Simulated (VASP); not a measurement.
A run of VASP 6.6.1 is set up as follows.

The input INCAR:

```
PREC = Accurate
ENCUT = 900
EDIFF = 1E-7
ISMEAR = 0
SIGMA = 0.05
LREAL = F
LASPH = T
NELM = 60
ALGO = Normal
ISIF = 2
LWAVE = F
LCHARG = T
LMAXMIX = 4
LDAU = T
LDAUTYPE = 2
LDAUL = 2 -1
LDAUU = 3.5 0
LDAUJ = 0 0
LDAUPRINT = 1
METAGGA = R2SCAN
LMIXTAU = T
LVHAR = T
```

The input KPOINTS:

```
regular mesh
0
Gamma
  9 9 8
```

The input POSCAR:

```
TiS
1.0
    3.1776137954      0.0000000000      0.0000000000
   -1.5888068978      2.7518942703      0.0000000000
    0.0000000000      0.0000000000      3.1288786614
Ti S
1 1
Direct
    0.6666666667      0.3333333333      0.0000000000
    0.0000000000      0.0000000000      0.5000000000
```

Potentials or basis: VASP PAW PBE potentials, release 64 (Ti_sv, S_h).

Run with:

```sh
$ cat potpaw_PBE.64/Ti_sv/POTCAR potpaw_PBE.64/S_h/POTCAR > POTCAR
$ mpirun -np 1 vasp_std > vasp.out
```

**Question.** Estimate the band gap on the k mesh.

**Answer.** None (metal or under the smearing width).

**Question.** Estimate the pressure.

**Answer.** 22.9 GPa.

Stress tensor (GPa, compression positive):
```
21.23  0.00  0.00
 0.00 21.23  0.00
 0.00  0.00 26.23
```

Caveat: the PAW data sets were made with another functional, which shifts forces and pressure a little; U without spin polarisation on a metal has little footing.

The VASP run behind this (2 atoms in its input) took 3 min of wall time on one MPI rank of Intel Xeon Platinum 8259CL (Skylake/Cascade Lake). The host was shared with other jobs.
